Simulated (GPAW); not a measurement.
# SnSe2 (P-3m1) in GPAW: further runs, part 2 of 2

GPAW 26.7.0. Earlier steps stand in the parts before.

### 3 G0W0 quasiparticle levels, PBEsol

run.py reads:

```python
import json
import numpy as np
from ase.dft.bandgap import bandgap
from ase.io import read, write
from gpaw import GPAW, PW, setup_paths
from gpaw.response.g0w0 import G0W0

setup_paths.insert(0, '.')

atoms = read('SnSe2.xyz')

calc = GPAW(mode=PW(500),
            xc='PBEsol',
            kpts={'size': (4, 4, 2), 'gamma': True},
            occupations={'name': 'fermi-dirac', 'width': 0.05},
            nbands=24,
            convergence={'density': 1e-06},
            maxiter=60,
            txt='gpaw.txt')
atoms.calc = calc
energy = atoms.get_potential_energy()
calc.write('gs.gpw')
write('result.traj', atoms)
print(f'Energy: {energy:.6f} eV')
print('Fermi level:', round(calc.get_fermi_level(), 4), 'eV')
print(f'Gap: {bandgap(calc)[0]:.4f} eV, direct: {bandgap(calc, direct=True)[0]:.4f} eV')

calc.diagonalize_full_hamiltonian(nbands=129)
calc.write('full.gpw', mode='all')

ibz = calc.get_ibz_k_points()
kpts = list(range(len(ibz)))
gw = G0W0(calc='full.gpw',
          filename='gw',
          ecut=80,
          ecut_extrapolation=True,
          relbands=(-3, 3),
          kpts=kpts,
          integrate_gamma='WS',
          ppa=True)
gw.calculate()
results = {mode: {key: np.asarray(r[key]).tolist() for key in ['f', 'eps', 'vxc', 'exx', 'sigma', 'Z', 'qp', 'sigma_eskn']}
           for mode, r in gw.all_results.items()}
json.dump({'kpts': ibz[kpts].tolist(), 'results': results}, open('gw.json', 'w'))
for mode, r in results.items():
    f, qp = np.array(r['f']), np.array(r['qp'])
    print(mode, 'quasiparticle energies (eV):')
    print(qp.round(3))
    print(mode, 'gap:', round(qp[f < 0.5].min() - qp[f > 0.5].max(), 4), 'eV')
```

SnSe2.xyz reads:

```xyz
3
Lattice="3.8110000000 0.0000000000 0.0000000000 -1.9055000000 3.3004228138 0.0000000000 0.0000000000 0.0000000000 6.1360000000" Properties=species:S:1:pos:R:3 pbc="T T T"
Sn     0.0000000000      0.0000000000      0.0000000000
Se     1.9055000002      1.1001409378      4.6081360000
Se    -0.0000000002      2.2002818760      1.5278640000
```

Potentials or basis: PAW data sets generated in the run's folder for this functional, pw.

Started as:

```console
$ gpaw-setup -x -f PBEsol Se Sn
$ OMP_NUM_THREADS=1 python run.py
```

gpaw.txt:

```text
__  _  _
 | _ |_)|_||  |
 |__||  | ||/\| - 26.7.0

Input parameters:
  mode=PW(ecut=500.0),
  convergence={'density': 1e-06},
  kpts=MonkhorstPack(size=(4, 4, 2), gamma=True),
  maxiter=60,
  nbands=24,
  occupations=Occupations(name='fermi-dirac', width=0.05),
  xc=XC(name='PBEsol')

Diagonalizing LCAO Hamiltonian
Converting LCAO to pw mode

             Se

         Se

       Sn

Atoms  # Å, Bohr magnetons
|   | symbol |         x |        y |        z |    initial magnetic moments |
|---|--------|-----------|----------|----------|-----------------------------|
| 0 |     Sn |  0.000000 | 0.000000 | 0.000000 | ( 0.0000,  0.0000,  0.0000) |
| 1 |     Se |  1.905500 | 1.100141 | 4.608136 | ( 0.0000,  0.0000,  0.0000) |
| 2 |     Se | -0.000000 | 2.200282 | 1.527864 | ( 0.0000,  0.0000,  0.0000) |

Unit cell  # Å
| periodic |         x |        y |        z |  lengths |     angles |
|----------|-----------|----------|----------|----------|------------|
|      yes |  3.811000 | 0.000000 | 0.000000 | 3.811000 |  90.000000 |
|      yes | -1.905500 | 3.300423 | 0.000000 | 3.811000 |  90.000000 |
|      yes |  0.000000 | 0.000000 | 6.136000 | 6.136000 | 120.000000 |

Number of symmetries: 12
Symmetry operations  # r_c * U_cc + t_c -> r_c
|    | kind |            matrix            |
|----|------|------------------------------|
|  0 |  σ   |  1, 1, 0,  0,-1, 0,  0, 0, 1 |
|  1 |  S6  |  1, 1, 0, -1, 0, 0,  0, 0,-1 |
|  2 |  E   |  1, 0, 0,  0, 1, 0,  0, 0, 1 |
|  3 |  C2  |  1, 0, 0, -1,-1, 0,  0, 0,-1 |
|  4 |  C2  |  0, 1, 0,  1, 0, 0,  0, 0,-1 |
|  5 |  C3  |  0, 1, 0, -1,-1, 0,  0, 0, 1 |
|  6 |  S6  |  0,-1, 0,  1, 1, 0,  0, 0,-1 |
|  7 |  σ   |  0,-1, 0, -1, 0, 0,  0, 0, 1 |
|  8 |  σ   | -1, 0, 0,  1, 1, 0,  0, 0, 1 |
|  9 |  i   | -1, 0, 0,  0,-1, 0,  0, 0,-1 |
| 10 |  C3  | -1,-1, 0,  1, 0, 0,  0, 0, 1 |
| 11 |  C2  | -1,-1, 0,  0, 1, 0,  0, 0,-1 |

BZ-sampling:
  Number of BZ points: 32
  Number of IBZ points: 8

  Monkhorst-Pack size: [4, 4, 2]
  Monkhorst-Pack shift: [0.125, 0.125, 0.25]

K-points  # in reciprocal-cell coordinates
|   |                                coordinates |     weight |
|---|--------------------------------------------|------------|
| 0 | (  0.00000000,   0.00000000,   0.00000000) | 0.03125000 |
| 1 | (  0.00000000,   0.00000000,   0.50000000) | 0.03125000 |
| 2 | (  0.25000000,   0.00000000,   0.00000000) | 0.18750000 |
| 3 | (  0.25000000,   0.00000000,   0.50000000) | 0.18750000 |
| 4 | (  0.50000000,   0.25000000,   0.00000000) | 0.18750000 |
| 5 | (  0.50000000,   0.25000000,   0.50000000) | 0.18750000 |
| 6 | (  0.50000000,   0.50000000,   0.00000000) | 0.09375000 |
| 7 | (  0.50000000,   0.50000000,   0.50000000) | 0.09375000 |

Plane wave coefficients: 1977
Cutoff: 500.0 eV

Spin-components: 1 (collinear spins)
Bands:           24
Projectors:      16
Spin-degeneracy: 2
Datatype:        complex128

Density:
  Valence electrons: 26.0
  Components: 1
  Grid points: [20 20 32]
  Charge: 0.0  # |e|

Potential:
  Grid points: [20 20 32]

species:
  Sn:
    name:    Tin
    Z:       50.0
    valence: 14
    core:    36
    charge:  0.0  # [|e|]
    compensation charges:
      type: gauss
      rc: 0.38  # [Å]
      lmax: 2
    cutoffs:
      filter: 2.23  # [Å]
      core: 2.35  # [Å]
    projectors
    | kind |    occ | energy [eV] | rcut [Å] |
    |------|--------|-------------|----------|
    |   5s |  2.000 |     -10.584 |    1.201 |
    |   5p |  2.000 |      -3.711 |    1.270 |
    |   4d | 10.000 |     -25.798 |    1.185 |
    |    s |        |      16.628 |    1.201 |
    |    p |        |      23.501 |    1.270 |
    |    d |        |       1.413 |    1.185 |

    Using partial waves for Sn as LCAO basis

  Se:
    name:    Selenium
    Z:       34.0
    valence: 6
    core:    28
    charge:  0.0  # [|e|]
    compensation charges:
      type: gauss
      rc: 0.27  # [Å]
      lmax: 2
    cutoffs:
      filter: 1.77  # [Å]
      core: 2.67  # [Å]
    projectors
    | kind |    occ | energy [eV] | rcut [Å] |
    |------|--------|-------------|----------|
    |   4s |  2.000 |     -17.281 |    0.847 |
    |   4p |  4.000 |      -6.511 |    1.005 |
    |    s |        |       9.930 |    0.847 |
    |    p |        |      20.700 |    1.005 |
    |    d |        |       0.000 |    0.847 |

    Using partial waves for Se as LCAO basis

Reference energy: -300052.566556  # eV

eigensolver:
  PPCG
  Converge bands: occupied
  niter=2

density mixing:
  MSR1-Mixer
  Pratt-step length: 0.05
  Maximum mixing coefficient: 0.75
  Old densities: 10
  SVD Regularization: 0.005
  Good broyden scale: 1.0
  Trust region scale: 1.0
  Backstep threshold: 4.0
  History deletion threshold: 6.0
  Fourier metric: weight=20.0, sigma=0.015

occupation numbers:
  Fermi-Dirac:
    width: 0.0500  # eV

poisson solver:
  ecut: 4000.0  # eV

xc functional:
  name: PBEsol with 2 nearest neighbor stencil

convergence criteria:
- Maximum integral of absolute [dens]ity change: 1e-06 electrons / valence electron
- Maximum [total energy] change in last 3 cyles: 0.0005 eV / valence electron
- Maximum integral of absolute [eigenst]ate change: 4e-08 eV^2 / valence electron
maximum number of iterations: 60

SCF iterations
|iter     | |      energy | eigst |  dens |
|---------|-|-------------|-------|-------|
|iter:   1| |  -13.295172 | +0.01 |       |
|iter:   2| |  -13.243718 | -2.22 | -1.23 |
|iter:   3| |  -13.055016 | -2.07 | -1.27 |
|iter:   4| |  -13.046603 | -2.83 | -1.78 |
|iter:   5| |  -13.046251c| -4.28 | -2.39 |
|iter:   6| |  -13.046170c| -4.69 | -2.67 |
|iter:   7| |  -13.046183c| -5.94 | -3.42 |
|iter:   8| |  -13.046185c| -6.94 | -4.02 |
|iter:   9| |  -13.046185c| -7.47c| -4.80 |
|iter:  10| |  -13.046185c| -8.07c| -5.48 |
|iter:  11| |  -13.046185c| -8.52c| -6.05c|

Converged in 11 steps
Energy contributions relative to reference atoms: (reference = -300052.566556)

Energy contributions:
  Kinetic:          26.815314
  Coulomb:         -24.091698
  Zero:             -0.124994
  External:          0.000000
  Xc:              -15.644788
  Entropy:          -0.000038
  Spinorbit:         0.000000
  ----------------------------
  Free energy:     -13.046204
  Extrapolated:    -13.046185

dipole moment: (-6.367224, -11.028356, -20.503431)  # |e|*Ang

Fermi level: 5.427
Eigenvalues  # (at kpt = [0.000, 0.000, 0.000])
| band index |      eig [eV] | occ [0-2] |
|------------|---------------|-----------|
|          0 |       -16.163 |     2.000 |
|        ... |               |           |
|          5 |        -8.984 |     2.000 |
|          6 |        -7.188 |     2.000 |
|          7 |        -1.066 |     2.000 |
|          8 |         4.329 |     2.000 |
|          9 |         4.329 |     2.000 |
|         10 |         4.648 |     2.000 |
[... 8 lines left out ...]
|         19 |        13.931 |     0.000 |
|         20 |        14.526 |     0.000 |
|        ... |               |           |
|         23 |        15.775 |     0.000 |

Gap: 0.817 eV
Transition (v -> c):
  (s=0, k=0, n=12, [0.00, 0.00, 0.00]) -> (s=0, k=7, n=13, [0.50, 0.50, 0.50])
Direct/indirect transitions are different
Direct gap: 1.002 eV
Transition at: (s=0, k=0, n=12, [0.00, 0.00, 0.00])
# Writing to gs.gpw (mode='')

Matrix size: 1977x1977
# Writing to full.gpw (mode='all')
```

Results:

```yaml
Free_energy: -13.0462 eV
Band_gap_on_the_k_mesh_mean-field_level: 0.82 eV, indirect (least direct gap 1.00 eV)
Quasiparticle_gap: 1.50 eV
Least_direct_quasiparticle_gap: 1.85 eV
```

Caveat: the k mesh is coarse (spacing up to 0.51 Å⁻¹), so the values aren't converged; the long-wavelength limit can be off by a per cent or two; spin-orbit coupling is left out, which moves the levels of the heavy elements; this functional lacks dispersion, which binds the layers, so the pressure and a relaxed spacing across them are unreliable. A k mesh can miss the band edges.

### 4 Equation of state, PBE

run.py reads:

```python
from ase import Atoms
from ase.eos import EquationOfState
from ase.io import Trajectory
from ase.units import GPa
from gpaw import GPAW

atoms = Atoms(['Sn', 'Se', 'Se'],
              cell=[[3.811, 0.0, 0.0],
                    [-1.9055, 3.3004228138, 0.0],
                    [0.0, 0.0, 6.136]],
              scaled_positions=[[0.0, 0.0, 0.0],
                                [0.6666666667, 0.3333333333, 0.751],
                                [0.3333333333, 0.6666666667, 0.249]],
              pbc=True)

traj = Trajectory('eos.traj', 'w')
volumes, energies = [], []
for x in [0.94, 0.96, 0.98, 1.0, 1.02, 1.04, 1.06]:
    a = atoms.copy()
    a.set_cell(atoms.cell * x**(1 / 3), scale_atoms=True)
    calc = GPAW(mode='lcao',
                h=0.18,
                basis='dzp',
                xc='PBE',
                kpts={'size': (6, 6, 3), 'gamma': True},
                occupations={'name': 'fermi-dirac', 'width': 0.05},
                convergence={'density': 1e-05, 'energy': 1e-05},
                maxiter=150,
                txt=f'eos-{x:.2f}.txt')
    a.calc = calc
    energies.append(a.get_potential_energy(force_consistent=True))
    volumes.append(a.get_volume())
    calc.write(f'eos-{x:.2f}.gpw')
    traj.write(a)
    print(f'{x:.2f} {volumes[-1]:10.4f} A^3 {energies[-1]:14.6f} eV', flush=True)

v0, e0, B = EquationOfState(volumes, energies, eos='birchmurnaghan').fit()
print(f'V0 = {v0:.4f} A^3, E0 = {e0:.6f} eV, B0 = {B / GPa:.2f} GPa')
```

Potentials or basis: GPAW PAW data sets (gpaw-data 1.2.1), lcao:dzp.

Started as:

```console
$ OMP_NUM_THREADS=1 python run.py
```

Results (log left out):

```
Equilibrium volume : outside the volumes run
```

Energy against volume, from the lowest point:
```tsv
volume (Å³/atom)	energy (meV/atom)
24.182	168.08
24.697	96.22
25.212	66.40
25.726	39.87
26.241	21.70
26.755	8.60
27.270	0.00
```

Caveat: this functional lacks dispersion, which binds the layers, so the pressure and a relaxed spacing across them are unreliable; the basis of atomic orbitals isn't converged, which shifts pressures, moduli and gaps.

### 5 Equation of state, PBE

Edit run.py of step 4 so:

```diff
@@ -1,4 +1,4 @@
-from ase import Atoms
 from ase.eos import EquationOfState
 from ase.io import Trajectory
+from ase.spacegroup import crystal
 from ase.units import GPa
@@ -6,10 +6,10 @@
 
-atoms = Atoms(['Sn', 'Se', 'Se'],
-              cell=[[3.811, 0.0, 0.0],
-                    [-1.9055, 3.3004228138, 0.0],
-                    [0.0, 0.0, 6.136]],
-              scaled_positions=[[0.0, 0.0, 0.0],
-                                [0.6666666667, 0.3333333333, 0.751],
-                                [0.3333333333, 0.6666666667, 0.249]],
-              pbc=True)
+# Sn 1a
+# Se 2d
+atoms = crystal(['Sn', 'Se'],
+                basis=[[0.0, 0.0, 0.0],
+                       [0.6666666667, 0.3333333333, 0.751]],
+                spacegroup=164, setting=1,  # P-3m1
+                cellpar=[3.811, 3.811, 6.136, 90.0, 90.0, 120.0],
+                primitive_cell=True)
 
@@ -22,3 +22,3 @@
                 h=0.18,
-                basis='dzp',
+                basis='szp(dzp)',
                 xc='PBE',
```

Potentials or basis: GPAW PAW data sets (gpaw-data 1.2.1), lcao:szp(dzp).

Started as:

```console
$ OMP_NUM_THREADS=1 python run.py
```

The run converged, but some of its settings lie outside the range that counts as converged, so its numbers aren't taken as properties of the crystal.

What came out:

```yaml
Equilibrium_volume: outside the volumes run
```

Caveat: this functional lacks dispersion, which binds the layers, so the pressure and a relaxed spacing across them are unreliable; the basis of atomic orbitals isn't converged, which shifts pressures, moduli and gaps.
